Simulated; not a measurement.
Defect calculation, host InP

Theory: DFT PBE, scalar-relativistic, plane waves, PAW. Run with 420 eV cutoff, 2×2×2 k-mesh, shifted by half a step, Gaussian smearing of 0.01 eV, collinear spin.

Host crystal, relaxed:

```xyz
4
Lattice="4.2063 0.0000 0.0000 -2.1031 3.6427 0.0000 0.0000 0.0000 6.9051" Properties=species:S:1:pos:R:3 pbc="T T T"
In    2.1031    1.2142    3.4537
In    0.0000    2.4285    0.0012
P     2.1031    1.2142    6.0408
P     0.0000    2.4285    2.5882
```

Supercell of 48 atoms, rows in host cell vectors: -2 0 -1; 2 2 -1; 0 -2 -1. Atoms relax at the host's cell, keeping the symmetry that the supercell leaves at the site. The cell is small, so energies carry finite-size errors of tenths of an eV. The host's Kohn–Sham gap is 0.50 eV. Atoms are taken from and returned to the elements' standard states. Charged cells are corrected for image charges with the computed static dielectric tensor (mean 14.2) and aligned with the host's potential at far atoms (alignment terms reach 0.18 eV). No band-filling term is added, and the Fermi level counts from the host's valence band top.

The defect is a foreign atom on an In site at (0.667, 0.333, 0.500) of the host cell.

```json
{"charge": "+1", "E_f at the valence band top (eV)": "1.62", "over the neutral state (eV)": "-0.02", "moment (μB)": "1.00", "largest move (Å)": "0.35", "atoms near the site": "3 P at 2.23 Å, 1 P at 2.25 Å"}
{"charge": "0", "E_f at the valence band top (eV)": "1.65", "over the neutral state (eV)": "0.00", "moment (μB)": "2.00", "largest move (Å)": "0.31", "atoms near the site": "3 P at 2.27 Å, 1 P at 2.30 Å"}
```

Among the charges computed the stable one is +1 at the valence band top, changing to 0 at 0.02 eV. In charge 0 the cell has partly filled bands: a level of the defect may be part filled, the carrier may sit in the host's bands, or levels may cross between the k points, so transitions that involve it are doubtful.

(1) Which element is it? Judge by the nearest distance in charge 0 and covalent radii.
A. C
B. Sb
C. Cl
D. Ba
E. Co

## Answers

(1) E. The nearest neighbour is P at 2.27 Å, and the summed covalent radii with P are 3.22 Å for Ba, 1.83 Å for C, 2.09 Å for Cl, 2.33 Å for Co, 2.46 Å for Sb, so Co fits best. Bonds can miss such sums by a tenth of an ångström or more.

Run times: 6 of the runs behind this took 5.6 s to 12 min of wall time each (median 39 s), on 1 to 4 threads of Arm Neoverse V1 (where recorded). Among them: PBE single point, 33 s on 4 threads; PBE relaxation (2 runs), 11 to 12 min each on 4 threads. Launch command of the longest: `dft run input.yaml --threads 4 --pin off --max-ram 6144MiB --backend cpu --events-out ev --progress --plain --runs-dir out`. The times give a sense of scale, and aren't a controlled comparison. Some machines were shared, and the program was a development build.
